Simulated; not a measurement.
An input (plane waves, PAW) for MnPt₃ that has something wrong with it:

```yaml
crystal:
  lattice:
    - [3.9234304045, 0.0, 0.0]
    - [0.0, 3.9234304045, 0.0]
    - [0.0, 0.0, 3.9234304045]
  atoms:
    - { symbol: Mn, position: [0.0, 0.0, 0.0], spin: 2.0, spin_axis: [0.0, 0.0, 1.0] }
    - { symbol: Pt, position: [0.0, 0.5, 0.5] }
    - { symbol: Pt, position: [0.5, 0.0, 0.5] }
    - { symbol: Pt, position: [0.5, 0.5, 0.0] }
basis:
  ecutwfc: 420
  ecutrho_ratio: 4
kpoints:
  mp_grid: { grid: [8, 8, 8] }
hamiltonian:
  xc: pbe
scf:
  occupations: { method: gaussian, width: 0.05 }
  max_iter: 80
output:
  forces: true
  stress: true
```

Launched as:
```sh
dft run input.yaml --threads 4 --pin off --max-ram 7168MiB --backend cpu --events-out ev --progress --plain --runs-dir out
```

Problem. What is wrong with it?

Solution. A moment without spin polarisation. Against the sound input: magnetization: {"noncollinear": true, "spin_orbit": true} → null; crystal.atoms[0].spin: 2.0 (the cap on iterations is only a precaution).

What the program printed:

```
Error: 2 input errors — fix all and re-run
  1. inconsistent input (magnetization.spin_polarized): false but per-atom `spin:`, `per_species`, `initial_magnetization`, `magnetic_field`, or `spin_locking` is set
```

The input was refused before any iteration. Cost: 0.03 s on 4 threads of Intel(R) Xeon(R) Platinum 8488C (Sapphire Rapids) (shared host), peak memory 0.041 GiB. The run before the change (PBE with spin–orbit coupling, 420 eV, 8×8×8 mesh) gave:

| run | P (GPa) | gap on the mesh (eV) | cell moment (μB) | largest force component (eV/Å) |
| --- | --- | --- | --- | --- |
| sound | 0.0 | metal | 4.20 | 0.000 |

The chain of runs began from a cell as deposited in COD, expanded in volume.

Of that run: No antiparallel order was tried.
